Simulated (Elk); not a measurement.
Set up this calculation in Elk 11.2.3 (patched build), as the native input.

```
Task                : single point
Functional          : PBEsol
Potentials or basis : APW+lo
rgkmax              : 8
k mesh              : 7 × 7 × 7
Occupations         : fermi-dirac, width 0.05 eV
Spin                : no spin polarisation
tasks               : [0]
Muffin-tin radii    : Rh 2.34, Ti 2.16 bohr
gmaxvr              : 14
lmaxapw             : 10
lmaxo               : 10
nrmtscf             : 1.5
nempty              : 8
epspot              : 1e-06
epsengy             : 1e-05
maxscl              : 120
tforce              : yes
```

TiRh3:

```
CELL_PARAMETERS angstrom
3.82200 0.00000 0.00000
0.00000 3.82200 0.00000
0.00000 0.00000 3.82200
ATOMIC_POSITIONS crystal
Rh 0.50116 0.48736 0.00175
Rh 0.49646 0.00331 0.49787
Rh 0.99267 0.49497 0.50336
Ti 0.99757 0.99726 0.00407
```

The cell isn't the ideal one: atoms moved at random, drawn with an rms of 0.05 Å.

These files were run (other wordings do the same):

elk.in

```
tasks
  0

xctype
  22

rgkmax
  8.0

gmaxvr
  14.0

lmaxapw
  10

lmaxo
  10

nrmtscf
  1.5

nempty
  8

epspot
  1e-06

epsengy
  1e-05

maxscl
  120

stype
  3

swidth
  0.001837466

tforce
  .true.

sppath
  './'

avec
  7.22253324832 0.00000000000 0.00000000000
  0.00000000000 7.22253324832 0.00000000000
  0.00000000000 0.00000000000 7.22253324832

atoms
  2
  'Rh.in'
  3
  0.5011620000 0.4873620000 0.0017490000   0.000 0.000 0.000
  0.4964570000 0.0033100000 0.4978700000   0.000 0.000 0.000
  -0.0073280000 0.4949750000 0.5033580000   0.000 0.000 0.000
  'Ti.in'
  1
  -0.0024260000 -0.0027370000 0.0040740000   0.000 0.000 0.000

ngridk
  7 7 7
```

Rh.in

```
 'Rh'                                       : spsymb
 'rhodium'                                  : spname
  -45.0000                                  : spzn
   187585.2511                              : spmass
  0.298142E-06    2.3400    45.1320    600    : rminsp, rmt, rmaxsp, nrmt
  15                                        : nstsp
   1   0   1   2.00000  T                   : nsp, lsp, ksp, occsp, spcore
   2   0   1   2.00000  T
   2   1   1   2.00000  T
   2   1   2   4.00000  T
   3   0   1   2.00000  T
   3   1   1   2.00000  T
   3   1   2   4.00000  T
   3   2   2   4.00000  T
   3   2   3   6.00000  T
   4   0   1   2.00000  F
   4   1   1   2.00000  F
   4   1   2   4.00000  F
   4   2   2   4.00000  F
   4   2   3   4.00000  F
   5   0   1   1.00000  F
   1                                        : apword
    0.1500   0  F                           : apwe0, apwdm, apwve
   0                                        : nlx
   6                                        : nlorb
   0   2                                    : lorbl, lorbord
    0.1500   0  F                           : lorbe0, lorbdm, lorbve
    0.1500   1  F
   1   2                                    : lorbl, lorbord
    0.1500   0  F                           : lorbe0, lorbdm, lorbve
    0.1500   1  F
   2   2                                    : lorbl, lorbord
    0.1500   0  F                           : lorbe0, lorbdm, lorbve
    0.1500   1  F
   0   2                                    : lorbl, lorbord
    0.1500   0  F                           : lorbe0, lorbdm, lorbve
   -3.0301   0  T
   1   2                                    : lorbl, lorbord
    0.1500   0  F                           : lorbe0, lorbdm, lorbve
   -1.8089   0  T
   2   2                                    : lorbl, lorbord
    0.1500   0  F                           : lorbe0, lorbdm, lorbve
   -0.2190   0  T
```

Ti.in

```
 'Ti'                                       : spsymb
 'titanium'                                 : spname
  -22.0000                                  : spzn
   87256.20317                              : spmass
  0.426401E-06    2.1600    49.1981    500    : rminsp, rmt, rmaxsp, nrmt
   9                                        : nstsp
   1   0   1   2.00000  T                   : nsp, lsp, ksp, occsp, spcore
   2   0   1   2.00000  T
   2   1   1   2.00000  T
   2   1   2   4.00000  T
   3   0   1   2.00000  F
   3   1   1   2.00000  F
   3   1   2   4.00000  F
   3   2   2   2.00000  F
   4   0   1   2.00000  F
   1                                        : apword
    0.1500   0  F                           : apwe0, apwdm, apwve
   0                                        : nlx
   5                                        : nlorb
   0   2                                    : lorbl, lorbord
    0.1500   0  F                           : lorbe0, lorbdm, lorbve
    0.1500   1  F
   1   2                                    : lorbl, lorbord
    0.1500   0  F                           : lorbe0, lorbdm, lorbve
    0.1500   1  F
   2   2                                    : lorbl, lorbord
    0.1500   0  F                           : lorbe0, lorbdm, lorbve
    0.1500   1  F
   0   2                                    : lorbl, lorbord
    0.1500   0  F                           : lorbe0, lorbdm, lorbve
   -2.2872   0  T
   1   2                                    : lorbl, lorbord
    0.1500   0  F                           : lorbe0, lorbdm, lorbve
   -1.4164   0  T
```

Potentials or basis: APW+lo.

Launch:

```sh
$ OMP_NUM_THREADS=4 elk
```

It gave:

* Largest force: 0.545 eV/Å
* Band gap on the k mesh: none (metal or under the smearing width)
* Density of states at the Fermi level: 3.86 states/eV per cell

Caveat: forces at this basis size can be off by some per cent.

Run time: 8.1 min on 4 threads of Arm Neoverse V2, on a shared host, peak memory 0.39 GiB.
